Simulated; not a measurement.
Computed with an electronic-structure code, DFT PBE, scalar-relativistic, plane waves, PAW.

Cutoff 420 eV; k points 12×12×4 on the computed 6-atom cell (Γ-centred); Gaussian smearing, width 0.02 eV; no spin polarisation.

Structure with the computed forces (eV/Å) in the last three columns:

```xyz
6
Lattice="3.0499 0.1071 0.0004 -1.4322 2.4806 0.0000 0.0010 0.0006 7.9653" Properties=species:S:1:pos:R:3:forces:R:3 pbc="T T T" pressure_GPa=0.15
Mg    0.0228   -0.0395    0.0000    0.1760   -0.3040    0.0000
Zn    0.0951    1.8010    5.4041   -0.0960   -0.8860   -2.3090
Zn    1.4436    0.9258    2.5616    0.8150   -0.3590    2.3090
O     0.1070    1.5483    1.3517   -0.7160    0.6140   -2.1110
O     1.6565    0.7892    6.6139   -0.1740    0.9270    2.1110
O    -0.0872    0.1521    3.9826   -0.0050    0.0080    0.0000
```

Stress tensor (GPa, compression positive):

```
  2.74  -6.99   0.07
 -6.99  10.81   0.04
  0.07   0.04 -13.10
```

Timing: the PBE single point behind this (6 atoms in its input) took 55 s (wall time) on one thread (processor not recorded). The program was a development build.
